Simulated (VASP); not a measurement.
Input of a VASP 6.6.1 run:

File INCAR:

```
PREC = Accurate
ENCUT = 520
EDIFF = 1E-7
ISMEAR = 0
SIGMA = 0.02
LREAL = F
LASPH = T
NELM = 100
ALGO = Fast
ISIF = 2
LWAVE = F
LCHARG = F
GGA = PS
NBANDS = 16
ISYM = 0
```

KPOINTS

```
regular mesh
0
Gamma
  9 9 11
```

Contents of POSCAR:

```
CuCl
1.0
    3.7876303072      0.0000000000      0.0000038824
   -1.8938151536      3.2801840662     -0.0000038824
    1.8938182387     -1.0933964699      3.0092557854
Cu Cl
1 1
Direct
    0.0030479837     -0.0030479837     -0.0091444390
    0.7469520163      0.2530479837      0.7591444390
```

Potentials or basis: VASP PAW PBE potentials, release 64 (Cu, Cl).

Launch:

```console
$ cat potpaw_PBE.64/Cu/POTCAR potpaw_PBE.64/Cl/POTCAR > POTCAR
$ mpirun -np 1 vasp_std > vasp.out
```

**Question.** What does it give for the band gap on the k mesh?

**Answer.** 0.52 eV, direct.

**Question.** What does it give for the pressure?

**Answer.** -0.4 GPa.

Stress tensor (GPa, compression positive):
```
-0.75  0.00  0.00
 0.00 -0.75  0.00
 0.00  0.00  0.17
```

Caveat: the PAW data sets were made with another functional, which shifts forces and pressure a little; an odd mesh through Γ misses points on the zone boundary, where band edges often lie.

Cost: the PBEsol single point behind this (2 atoms in its input) took 3.2 min on one MPI rank of AMD EPYC 9R45 (Zen 5). The host was shared with other jobs, which can slow a run.
